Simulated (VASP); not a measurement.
YSe:

```xyz
2
Lattice="0.0000 2.8515 2.8515 2.8515 0.0000 2.8515 2.8515 2.8515 0.0000" Properties=species:S:1:pos:R:3 pbc="T T T"
Y     2.8515    2.8515    2.8515
Se    0.0000    0.0000    0.0000
```

| Property | Result |
| --- | --- |
| Program | VASP 6.6.1 |
| Task | relaxation of cell and atoms |
| Functional | r2SCAN |
| Dispersion | D3(BJ) |
| Potentials or basis | VASP PAW PBE potentials, release 64 (Y_sv, Se) |
| Cutoff | 600 eV |
| k mesh | 8 × 8 × 8 |
| Occupations | fermi-dirac, width 0.02 eV |
| Spin | no spin polarisation |
| Hubbard terms | Y d U = 1 eV |

At the start: pressure 2.9 GPa; volume 23.19 Å³/atom.

Question: How do energy, volume and symmetry change on relaxing?

Answer: Over 4 steps the energy falls by 6.5 meV/atom and the volume is 23.92 Å³/atom (+3.2 %); space group Fm-3m (No. 225, to 0.05 Å).

The path:
```csv
step,energy change (eV),largest force (eV/Å),pressure (GPa),volume (Å³)
1,0.0000,0.0000,2.87,46.37
2,-0.0047,0.0000,2.27,46.66
3,-0.0105,0.0000,1.23,47.19
4,-0.0130,0.0000,-0.01,47.85
```

Final structure:
```
CELL_PARAMETERS angstrom
0.00000 2.88143 2.88143
2.88143 0.00000 2.88143
2.88143 2.88143 0.00000
ATOMIC_POSITIONS crystal
Y 0.50000 0.50000 0.50000
Se 0.00000 0.00000 0.00000
```

Caveat: the PAW data sets were made with another functional, which shifts forces and pressure a little; U without spin polarisation on a metal has little footing; pairwise dispersion overbinds metals, which lowers pressure and volume.

Cost: the r2SCAN+D3(BJ)+U cell relaxation behind this (2 atoms in its input) took 3.9 min on one MPI rank of Intel Xeon 6975P-C (Granite Rapids). The host was shared, so the time is rough.
